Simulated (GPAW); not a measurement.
# SbAs (R3m) in GPAW: notebook

The runs below take SbAs through single point, with PBE.

All numbers are computed with GPAW 26.7.0; they aren't measurements. Logs are shortened: lines on timing, memory, paths and dates and some standing lists are left out, and cuts for length are marked. The log counts tension as positive stress, the text compression.

**1. The crystal as given**

Symmetry: R3m, No. 160, trigonal system. The conventional cell has a = 4.065 Å, b = 4.065 Å, c = 11.150 Å, α = 90.00°, β = 90.00°, γ = 120.00°. Around Sb (site symmetry 3m) lie 3 As at 2.73 Å. Around As (site symmetry 3m) lie 3 Sb at 2.73 Å.

The cell is a database's computed one.

**2. Single point, PBE**

Contents of run.py:

```python
from ase.dft.bandgap import bandgap
from ase.io import read, write
from ase.units import GPa
from gpaw import GPAW, PW

atoms = read('SbAs.xyz')

calc = GPAW(mode=PW(600),
            xc='PBE',
            kpts={'size': (8, 8, 8), 'gamma': True},
            occupations={'name': 'methfessel-paxton', 'order': 0, 'width': 0.014},
            nbands=19,
            convergence={'density': 1e-05, 'energy': 1e-05},
            maxiter=150,
            txt='gpaw.txt')
atoms.calc = calc
energy = atoms.get_potential_energy()
forces = atoms.get_forces()
stress = atoms.get_stress()
calc.write('gs.gpw')
write('result.traj', atoms)
print(f'Energy: {energy:.6f} eV')
print('Forces (eV/A):')
print(forces.round(4))
print('Stress (GPa):', (stress / GPa).round(3))
print('Fermi level:', round(calc.get_fermi_level(), 4), 'eV')
print(f'Gap: {bandgap(calc)[0]:.4f} eV, direct: {bandgap(calc, direct=True)[0]:.4f} eV')
```

Contents of SbAs.xyz:

```xyz
2
Lattice="2.0327141219 1.1735880455 3.7165943000 -2.0327141219 1.1735880455 3.7165943000 0.0000000000 -2.3471760909 3.7165943000" Properties=species:S:1:pos:R:3 pbc="T T T"
Sb     0.0000000000      0.0000000001      8.5953853658
As     0.0000000000      0.0000000000      2.5544198338
```

Potentials or basis: GPAW PAW data sets (gpaw-data 1.2.1), pw.

The run is started by

```bash
OMP_NUM_THREADS=1 python run.py
```

gpaw.txt:

```text
__  _  _
 | _ |_)|_||  |
 |__||  | ||/\| - 26.7.0

Input parameters:
  mode=PW(ecut=600.0),
  convergence={'density': 1e-05, 'energy': 1e-05},
  kpts=MonkhorstPack(size=(8, 8, 8), gamma=True),
  maxiter=150,
  nbands=19,
  occupations=Occupations(name='methfessel-paxton', order=0, width=0.014),
  xc=XC(name='PBE')

Diagonalizing LCAO Hamiltonian
Converting LCAO to pw mode

       Sb

       As

Atoms  # Å, Bohr magnetons
|   | symbol |        x |        y |        z |    initial magnetic moments |
|---|--------|----------|----------|----------|-----------------------------|
| 0 |     Sb | 0.000000 | 0.000000 | 8.595385 | ( 0.0000,  0.0000,  0.0000) |
| 1 |     As | 0.000000 | 0.000000 | 2.554420 | ( 0.0000,  0.0000,  0.0000) |

Unit cell  # Å
| periodic |         x |         y |        z |  lengths |    angles |
|----------|-----------|-----------|----------|----------|-----------|
|      yes |  2.032714 |  1.173588 | 3.716594 | 4.395715 | 55.088154 |
|      yes | -2.032714 |  1.173588 | 3.716594 | 4.395715 | 55.088154 |
|      yes |  0.000000 | -2.347176 | 3.716594 | 4.395715 | 55.088154 |

Number of symmetries: 6
Symmetry operations  # r_c * U_cc + t_c -> r_c
|   | kind |            matrix            |
|---|------|------------------------------|
| 0 |  E   |  1, 0, 0,  0, 1, 0,  0, 0, 1 |
| 1 |  σ   |  1, 0, 0,  0, 0, 1,  0, 1, 0 |
| 2 |  σ   |  0, 1, 0,  1, 0, 0,  0, 0, 1 |
| 3 |  C3  |  0, 1, 0,  0, 0, 1,  1, 0, 0 |
| 4 |  C3  |  0, 0, 1,  1, 0, 0,  0, 1, 0 |
| 5 |  σ   |  0, 0, 1,  0, 1, 0,  1, 0, 0 |

BZ-sampling:
  Number of BZ points: 512
  Number of IBZ points: 65

  Monkhorst-Pack size: [8, 8, 8]
  Monkhorst-Pack shift: [0.0625, 0.0625, 0.0625]

K-points  # in reciprocal-cell coordinates
|     |                                coordinates |     weight |
|-----|--------------------------------------------|------------|
|   0 | (  0.00000000,   0.00000000,   0.00000000) | 0.00195312 |
|   1 | (  0.12500000,   0.00000000,  -0.12500000) | 0.01171875 |
|   2 | (  0.12500000,   0.00000000,   0.00000000) | 0.01171875 |
|   3 | (  0.12500000,   0.12500000,  -0.12500000) | 0.01171875 |
|   4 | (  0.12500000,   0.12500000,   0.00000000) | 0.01171875 |
|   5 | (  0.12500000,   0.12500000,   0.12500000) | 0.00390625 |
|   6 | (  0.25000000,  -0.12500000,  -0.12500000) | 0.01171875 |
|   7 | (  0.25000000,   0.00000000,  -0.25000000) | 0.01171875 |
|   8 | (  0.25000000,   0.00000000,  -0.12500000) | 0.02343750 |
|   9 | (  0.25000000,   0.00000000,   0.00000000) | 0.01171875 |
| ... |                                            |            |
|  64 | (  0.50000000,   0.50000000,   0.50000000) | 0.00195312 |

Plane wave coefficients: 1809
Cutoff: 600.0 eV

Spin-components: 1 (collinear spins)
Bands:           19
Projectors:      11
Spin-degeneracy: 2
Datatype:        complex128

Parallelization:
  kpt:    1
  domain: 1
  band:   1

Density:
  Valence electrons: 20.0
  Components: 1
  Grid points: [25 25 25]
  Charge: 0.0  # |e|

Potential:
  Grid points: [25 25 25]

species:
  Sb:
    name:    Antimony
    Z:       51.0
    valence: 15
    core:    36
    charge:  0.0  # [|e|]
    compensation charges:
      type: gauss
      rc: 0.36  # [Å]
      lmax: 2
    cutoffs:
      filter: 2.23  # [Å]
      core: 2.23  # [Å]
    projectors
    | kind |    occ | energy [eV] | rcut [Å] |
    |------|--------|-------------|----------|
    |   5s |  2.000 |     -12.815 |    1.154 |
    |   5p |  3.000 |      -4.830 |    1.233 |
    |   4d | 10.000 |     -33.514 |    1.196 |
    |    s |        |      14.396 |    1.154 |
    |    p |        |      22.381 |    1.233 |
    |    d |        |      -6.303 |    1.196 |

    Using partial waves for Sb as LCAO basis

  As:
    name:    Arsenic
    Z:       33.0
    valence: 5
    core:    28
    charge:  0.0  # [|e|]
    compensation charges:
      type: gauss
      rc: 0.33  # [Å]
      lmax: 2
    cutoffs:
      filter: 1.87  # [Å]
      core: 2.96  # [Å]
    projectors
    | kind |    occ | energy [eV] | rcut [Å] |
    |------|--------|-------------|----------|
    |   4s |  2.000 |     -14.487 |    1.058 |
    |   4p |  3.000 |      -5.196 |    1.058 |
    |    s |        |      12.725 |    1.058 |
    |    p |        |      22.016 |    1.058 |
    |    d |        |       0.000 |    1.058 |

    Using partial waves for As as LCAO basis

Reference energy: -237784.531848  # eV

eigensolver:
  PPCG
  Converge bands: occupied
  niter=2

density mixing:
  MSR1-Mixer
  Pratt-step length: 0.05
  Maximum mixing coefficient: 0.75
  Old densities: 10
  SVD Regularization: 0.005
  Good broyden scale: 1.0
  Trust region scale: 1.0
  Backstep threshold: 4.0
  History deletion threshold: 6.0
  Fourier metric: weight=20.0, sigma=0.015

occupation numbers:
  Methfessel-Paxton:
    width: 0.0140  # eV
    order: 0

poisson solver:
  ecut: 4800.0  # eV

xc functional:
  name: PBE with 2 nearest neighbor stencil

convergence criteria:
- Maximum integral of absolute [dens]ity change: 1e-05 electrons / valence electron
- Maximum [total energy] change in last 3 cyles: 1e-05 eV / valence electron
- Maximum integral of absolute [eigenst]ate change: 4e-08 eV^2 / valence electron
maximum number of iterations: 150

SCF iterations
|iter     | |      energy | eigst |  dens |
|---------|-|-------------|-------|-------|
|iter:   1| |   -9.148686 | +0.17 |       |
|iter:   2| |   -9.140212 | -2.01 | -1.40 |
|iter:   3| |   -9.106196 | -2.53 | -1.44 |
|iter:   4| |   -9.105009 | -3.27 | -1.95 |
|iter:   5| |   -9.105083 | -4.58 | -2.76 |
|iter:   6| |   -9.105107c| -5.48 | -3.19 |
|iter:   7| |   -9.105108c| -6.53 | -3.96 |
|iter:   8| |   -9.105108c| -7.41c| -4.57 |
|iter:   9| |   -9.105108c| -8.36c| -5.44c|

Converged in 9 steps
Energy contributions relative to reference atoms: (reference = -237784.531848)

Energy contributions:
  Kinetic:           8.725838
  Coulomb:          -9.456204
  Zero:              0.159983
  External:          0.000000
  Xc:               -8.534679
  Entropy:          -0.000093
  Spinorbit:         0.000000
  ----------------------------
  Free energy:      -9.105154
  Extrapolated:     -9.105108

dipole moment: (-0.000000, 0.000000, 3.319004)  # |e|*Ang

Fermi level: 6.702
Eigenvalues  # (at kpt = [0.000, 0.000, 0.000])
| band index |      eig [eV] | occ [0-2] |
|------------|---------------|-----------|
|          0 |       -22.832 |     2.000 |
|        ... |               |           |
|          2 |       -22.802 |     2.000 |
|          3 |       -22.802 |     2.000 |
|          4 |       -22.794 |     2.000 |
|          5 |        -6.974 |     2.000 |
|          6 |         1.094 |     2.000 |
|          7 |         4.350 |     2.000 |
[... 9 lines left out ...]
|         17 |        14.546 |     0.000 |
|         18 |        14.546 |     0.000 |

No gap
No difference between direct/indirect transitions

Forces  # eV/Ang
|       x |        y |        z |
|---------|----------|----------|
| 0.00000 | -0.00000 | -0.16192 |  # Sb   0
| 0.00000 |  0.00000 |  0.16181 |  # As   1

Stress tensor  # eV/Ang^3
|         x |         y |         z |
|-----------|-----------|-----------|
| -0.007501 |  0.000000 | -0.000000 |
|  0.000000 | -0.007501 |  0.000000 |
| -0.000000 |  0.000000 | -0.003423 |

# Writing to gs.gpw (mode='')
```

Wall time 34 s (1 thread of Arm Neoverse V1, shared host); peak memory 0.2 GiB.

What came out:

* Free energy: -9.1052 eV
* Pressure: 1.0 GPa
* Largest force: 0.162 eV/Å
* Band gap on the k mesh: none (metal or under the smearing width)

Forces on the atoms (eV/Å):
```
Sb   0.000  0.000 -0.162
As   0.000  0.000  0.162
```

**3. Single point, PBE**

Edit run.py of step 2 so:

```diff
@@ -5,3 +5,3 @@
 
-atoms = read('SbAs.xyz')
+atoms = read('POSCAR')
 
@@ -10,3 +10,3 @@
             kpts={'size': (8, 8, 8), 'gamma': True},
-            occupations={'name': 'methfessel-paxton', 'order': 0, 'width': 0.014},
+            occupations={'name': 'methfessel-paxton', 'order': 0, 'width': 0.015},
             nbands=19,
```

Contents of POSCAR:

```
SbAs
1.0
    2.0327141219      1.1735880455      3.7165943000
   -2.0327141219      1.1735880455      3.7165943000
    0.0000000000     -2.3471760909      3.7165943000
Sb As
1 1
Direct
    0.7709015900      0.7709015900      0.7709015900
    0.2291004100      0.2291004100      0.2291004100
```

Potentials or basis: GPAW PAW data sets (gpaw-data 1.2.1), pw.

The run is started by

```bash
OMP_NUM_THREADS=1 python run.py
```

Run time: 33 s. Hardware: 1 thread of Arm Neoverse V1, shared host; peak memory 0.2 GiB.

Results (log left out):

```
Free energy            : -9.1052 eV
Pressure               : 1.0 GPa
Largest force          : 0.162 eV/Å
Band gap on the k mesh : none (metal or under the smearing width)
```

Forces in eV/Å, atoms in the order of the input:
```
Sb   0.000  0.000 -0.162
As   0.000  0.000  0.162
```

Stress tensor (GPa, compression positive):
```
1.20 0.00 0.00
0.00 1.20 0.00
0.00 0.00 0.55
```

Levels at points of the mesh, in eV from the Fermi level:
| k point | band 8 | band 9 | band 10 | band 11 | band 12 | band 13 |
| --- | --- | --- | --- | --- | --- | --- |
| (0.00, 0.00, 0.00) | -2.35 | -1.92 | -1.92 | 1.77 | 2.74 | 2.74 |
| (0.50, 0.00, 0.00) | -2.43 | -2.43 | -0.56 | -0.29 | 0.37 | 1.01 |
| (0.50, 0.50, 0.00) | -5.53 | -3.89 | -3.77 | 1.51 | 4.90 | 5.84 |
| (0.50, 0.50, 0.50) | -1.60 | -1.60 | -0.72 | 0.59 | 0.59 | 1.42 |

**4. Single point, PBE**

Edit run.py of step 3 so:

```diff
@@ -5,3 +5,3 @@
 
-atoms = read('POSCAR')
+atoms = read('SbAs.xyz')
 
@@ -10,3 +10,3 @@
             kpts={'size': (8, 8, 8), 'gamma': True},
-            occupations={'name': 'methfessel-paxton', 'order': 0, 'width': 0.015},
+            occupations={'name': 'methfessel-paxton', 'order': 0, 'width': 0.016},
             nbands=19,
```

SbAs.xyz is that of step 2.

The run is started by

```bash
OMP_NUM_THREADS=1 python run.py
```

Wall time 33 s (1 thread of Arm Neoverse V1, shared host); peak memory 0.2 GiB.

It converged, with:

| Property | Result |
| --- | --- |
| Free energy | -9.1052 eV |
| Pressure | 1.0 GPa |
| Largest force | 0.162 eV/Å |
| Band gap on the k mesh | none (metal or under the smearing width) |

Forces on the atoms (eV/Å):
```
Sb   0.000  0.000 -0.162
As   0.000  0.000  0.162
```

Stress tensor (GPa, compression positive):
```
1.20 0.00 0.00
0.00 1.20 0.00
0.00 0.00 0.55
```

Levels at points of the mesh, in eV from the Fermi level:
```tsv
k point	band 7	band 8	band 9	band 10	band 11	band 12	band 13	band 14
(0.00, 0.00, 0.00)	-5.61	-2.35	-1.92	-1.92	1.77	2.74	2.74	6.00
(0.50, 0.00, 0.00)	-9.93	-2.43	-2.43	-0.56	-0.29	0.37	1.01	7.78
(0.50, 0.50, 0.00)	-8.66	-5.53	-3.89	-3.77	1.51	4.90	5.84	6.53
(0.50, 0.50, 0.50)	-9.26	-1.60	-1.60	-0.72	0.59	0.59	1.42	7.12
```

**5. The runs side by side**

| smearing | gap on the mesh (eV) | pressure (GPa) | largest force (eV/Å) |
| --- | --- | --- | --- |
| gaussian 0.014 eV | none | 1.0 | 0.16 |
| gaussian 0.015 eV | none | 1.0 | 0.16 |
| gaussian 0.016 eV | none | 1.0 | 0.16 |

Alike in all rows: task single point; level PBE; potentials or basis GPAW PAW data sets (gpaw-data 1.2.1), pw; no spin polarisation; cell as given; k mesh 8 × 8 × 8; cutoff (eV) 600.

Every run on the cell as given and a fine mesh finds a metal.

Total energies depend on the potentials used, so only differences within one code and one set of settings carry meaning.
